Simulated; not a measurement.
AlGaN₂ (P-4m2), random displacements

Computed with DFT LDA, scalar-relativistic, plane waves, PAW. Cutoff 420 eV, Γ-centred 8×8×6 k-points, Gaussian smearing of 0.05 eV. No spin polarisation. Energies are free energies at this smearing, counted from the undisturbed cell; pressure is positive in compression.

The starting cell (as given, not relaxed at this level, and it needn't be the usual structure):

```yaml
crystal:
  lattice:
    - [3.14088, 0.00000, 0.00000]
    - [0.00000, 3.14088, 0.00000]
    - [0.00000, 0.00000, 4.42384]
  atoms:
    - { symbol: Al, position: [0.50000, 0.50000, 0.50000] }
    - { symbol: Ga, position: [0.00000, 0.00000, 0.00000] }
    - { symbol: N, position: [0.50000, 0.00000, 0.73826] }
    - { symbol: N, position: [0.00000, 0.50000, 0.26174] }
```

The atoms are displaced (Å, in the unstrained cell):

| atom | ux | uy | uz |
| --- | --- | --- | --- |
| Al1 | -0.038 | -0.129 | -0.091 |
| Ga2 | 0.001 | -0.014 | 0.033 |
| N3 | 0.020 | -0.008 | 0.105 |
| N4 | 0.017 | 0.151 | -0.047 |

Strain (Voigt, engineering shear): (0.0115, -0.0113, -0.0008, -0.0039, 0.0090, -0.0016).

(1) What are the energy change, the stress and the forces?

Results:

(1) ΔE = 162.0 meV/atom; stress (xx, yy, zz, yz, xz, xy; compression positive) (-6.89, 3.51, -0.53, -8.48, 0.16, -0.78) GPa; gap on the mesh 2.02 eV.
```csv
atom,Fx (eV/Å),Fy,Fz
Al1,0.80,1.51,1.94
Ga2,0.10,2.26,-2.25
N3,-0.33,-0.30,-1.85
N4,-0.56,-3.47,2.16
```

Cost: 1 run of about 0.086 core-minutes, on AMD EPYC 9R45 (Zen 5) (shared hosts).